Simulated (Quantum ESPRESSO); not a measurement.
# TaSeS under changes of volume

One of the cells (21.778 Å³/atom); the others are scaled copies at fixed shape and fractional positions:

```xyz
3
Lattice="3.4333 0.0000 0.0000 -1.7167 2.9733 0.0000 0.0000 0.0000 6.3999" Properties=species:S:1:pos:R:3 pbc="T T T"
Ta    0.0000    0.0000    0.0678
Se    1.7167    0.9911    4.7610
S     0.0000    1.9822    1.5712
```

The cell comes from a database or a generator and needn't be the stable form of this composition.

| Quantity | Value |
| --- | --- |
| Program | Quantum ESPRESSO 7.5 |
| Functional | PBEsol |
| Potentials or basis | GBRV 1.5 PBEsol |
| Cutoff | 762 eV |
| Density cutoff | 6095 eV |
| k mesh | 9 × 9 × 4 |
| Occupations | fermi-dirac, width 0.05 eV |
| Spin | no spin polarisation |

| volume (Å³/atom) | energy over the lowest point (meV/atom) | pressure (GPa) | largest force (eV/Å) |
| --- | --- | --- | --- |
| 20.471 | 4.13 | 2.9 | 0.538 |
| 20.907 | 0.00 | 0.2 | 0.198 |
| 21.342 | 2.81 | -2.2 | 0.130 |
| 21.778 | 11.85 | -4.4 | 0.421 |
| 22.213 | 26.48 | -6.3 | 0.690 |
| 22.649 | 46.13 | -8.1 | 0.939 |
| 23.085 | ? | ? | ? |

Problem. What does the run at 23.085 Å³/atom give?

Solution. Energy over the lowest point 70.28 meV/atom; pressure -9.7 GPa; largest force 1.170 eV/Å.

Worked out: A Birch-Murnaghan fit of order 3 (a polynomial in V^(-2/3)) to the other rows has its minimum at 20.94 Å³/atom with B0 = V·E''(V) = 122 GPa and B' = 4.2 at fixed shape and positions, which overstates the stiffness. It gives 70.30 meV/atom at 23.085 Å³/atom, against the run's 70.28, and -dE/dV = -9.7 GPa, against -9.7.

Energies are extrapolated to zero smearing.

Caveats: this functional lacks dispersion, which binds the layers, so the pressure and a relaxed spacing across them are unreliable; forces of over 1 eV/Å show positions far from the minimum, so gaps and moduli don't describe the material at rest (some runs).

Run times: 7 timed runs behind this (PBEsol single point; inputs of 3 atoms) needed 32 to 34 s of wall time each (median 33 s), on 2 MPI ranks of Arm Neoverse V2. Launch command: `OMP_NUM_THREADS=1 mpirun -n 2 pw.x -nk 2 -in pw.in > pw.out`. The hosts were shared with other jobs.
